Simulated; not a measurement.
Runs of the program on GaAs. Symmetry: F-43m, No. 216, cubic system. Conventional cell: a = 5.654 Å, b = 5.654 Å, c = 5.654 Å, α = 90.00°, β = 90.00°, γ = 90.00°. As (site symmetry -43m) has 4 Ga at 2.45 Å as nearest neighbours. Around Ga (site symmetry -43m) lie 4 As at 2.45 Å.

| task | level | potentials or basis | spin | cell | k mesh | cutoff (eV) | smearing | driver | eos | delta | atoms under strain | points for each segment of the path | other keys | mesh quality | gap on the mesh (eV) | pressure (GPa) | V0 of scaled cells (Å³/atom) | B0 (GPa) |
| --- | --- | --- | --- | --- | --- | --- | --- | --- | --- | --- | --- | --- | --- | --- | --- | --- | --- | --- |
| atomic charges | revPBE+D3(BJ) | built-in PAW earlier set | collinear, ferromagnetic start | cell strained at random at fixed volume | 7 × 6 × 6 | 1020 | fermi-dirac 0.05 eV | chain | - | - | - | - | - | not flagged | 0.46 | 0.2 | - | - |
| electrostatic potential | r2SCAN+rVV10 | built-in PAW | off | volume scaled by 1.04 | 8 × 8 × 8 | 500 | fixed | - | - | - | - | - | - | not flagged | 0.69 | -2.9 | - | - |
| single point | BLYP+D3(BJ) | PseudoDojo standard | SOC, no magnetisation | volume scaled by 0.8 | 9 × 9 × 9 | 1143 | fermi-dirac 0.01 eV | chain | - | - | - | - | - | not flagged | 1.06 | 26.4 | - | - |
| equation of state | r2SCAN | built-in PAW | SOC, no magnetisation | as given | 8 × 8 × 8 | 700 | fixed | calculator | birchmurnaghan | - | - | - | basis.ecutwfc = 700 eV | not flagged | - | - | 22.74 | (a) |
| relaxation of cell and atoms | LDA | built-in PAW | SOC, no magnetisation | relaxed | 8 × 8 × 8 | 420 | fixed | chain | - | - | - | - | - | not flagged | 0.38 | 0.0 | - | - |
| electron localisation function | PBE0 | NC | off | volume scaled by 0.88 | 5 × 5 × 5 | 1143 | gaussian 0.1 eV | - | - | - | - | - | - | not flagged | 2.69 | 9.6 | - | - |
| electron localisation function | PBE0 | NC | off | volume scaled by 0.88 | 5 × 5 × 5 | 1143 | gaussian 0.1 eV | chain | - | - | - | - | - | not flagged | 2.69 | 9.6 | - | - |
| equation of state | PBEsol | PseudoDojo PBEsol stringent | off | as given | 8 × 8 × 8 | 1551 | fermi-dirac 0.01 eV | calculator | sjeos | - | - | - | scf.algorithm = density_mixing | not flagged | - | - | 22.65 | 69 |
| single point | r2SCAN0 | as the typed override names | off | as given | 4 × 4 × 4 | 1300 | methfessel-paxton 0.001 eV | chain | - | - | - | - | scf.occupations.method = methfessel_paxton; … | coarse | 2.40 | (b) | - | - |
| topological invariants | r2SCAN+D4 | built-in PAW | SOC, no magnetisation | as given | 8 × 8 × 8 | 500 | fixed | chain | - | - | - | 14 | - | not flagged | 0.91 | -0.4 | - | - |

Question: Fill in the values left out.

Answer: (a) 72; (b) -0.3.

Caveats: some runs use coarse meshes; the potentials were made for another functional, which shifts forces and pressure (some runs); odd divisions of the mesh miss points on the zone boundary, where band edges often lie, so the gap on the mesh can be too wide (some runs); the thresholds are loose for stress (some runs); the PAW data sets were made with another functional, which shifts forces and pressure a little (some runs); the starting moments weren't kept (some runs); the PAW data sets come from PBE, with cores solved anew for the run's functional, which leaves a small shift of forces and pressure (some runs).

A k mesh can miss the band edges, and rows without SOC leave out spin-orbit coupling on As, Ga.

The runs don't all hold the same shells in valence.

Runs at the PBE level aren't shown here.

Cost: 10 timed runs behind this (inputs of 2 atoms) took 4.9 to 76 s of wall time each (median 39 s), on 2 threads of Arm Neoverse V2 or Intel Xeon 6975P-C (Granite Rapids). For example: BLYP+D3(BJ) single point with spin-orbit coupling, 14 s; LDA cell relaxation with spin-orbit coupling, 14 s; PBEsol equation of state, 47 s; r2SCAN0 single point, 57 s; r2SCAN equation of state with spin-orbit coupling, 62 s. The times give a sense of scale, and aren't a controlled comparison. The hosts were shared, so the times are rough. The program was a development build.
